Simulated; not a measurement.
TiHgO3: the effect of dispersion

The system is TiHgO3.

```xyz
5
Lattice="3.9213 0.0000 0.0000 0.0000 3.9213 0.0000 0.0000 0.0000 3.9213" Properties=species:S:1:pos:R:3 pbc="T T T"
Hg    0.0000    0.0000    0.0000
Ti    1.9607    1.9607    1.9607
O     0.0000    1.9607    1.9607
O     1.9607    0.0000    1.9607
O     1.9607    1.9607    0.0000
```

The cell comes from a database or a generator and needn't be the stable form of this composition.

Alike in all runs:

```yaml
Program: an electronic-structure code
Task: relaxation of cell and atoms
Functional: PBEsol
Potentials_or_basis: built-in PAW
Cutoff: "420 eV (not typed: the program's choice for these potentials)"
k_mesh: 7 × 7 × 7
Occupations: fermi-dirac, width 0.05 eV
Spin: no spin polarisation
```

Each run relaxes the cell or the atoms first.

```tsv
dispersion	relaxed volume (Å³/atom)	relaxed volume (Å³/atom)
none	?	?
D3(BJ)	11.33	11.33
D3(BJ)-ATM	11.37	11.37
D4	11.41	11.41
```

**Question.** What does the run with dispersion none give?

**Answer.** Relaxed volume 11.54 Å³/atom; relaxed volume 11.54 Å³/atom.

Caveats: the plane-wave basis is chosen anew once the cell has moved, so the energies of steps on either side of that aren't comparable; the PAW data sets come from PBE, with cores solved anew for the run's functional, which leaves a small shift of forces and pressure; pairwise dispersion overbinds metals, which lowers pressure and volume (some runs).

Time and hardware: 4 timed runs behind this (inputs of 5 atoms) took 7.4 to 10 s of wall time each, on 2 threads of Arm Neoverse V2. Of these: PBEsol cell relaxation, 7.4 s; PBEsol+D3(BJ) cell relaxation, 8.1 s; PBEsol+D4 cell relaxation, 10 s. The times give a sense of scale, and aren't a controlled comparison. The hosts were shared with other jobs. The program was a development build.
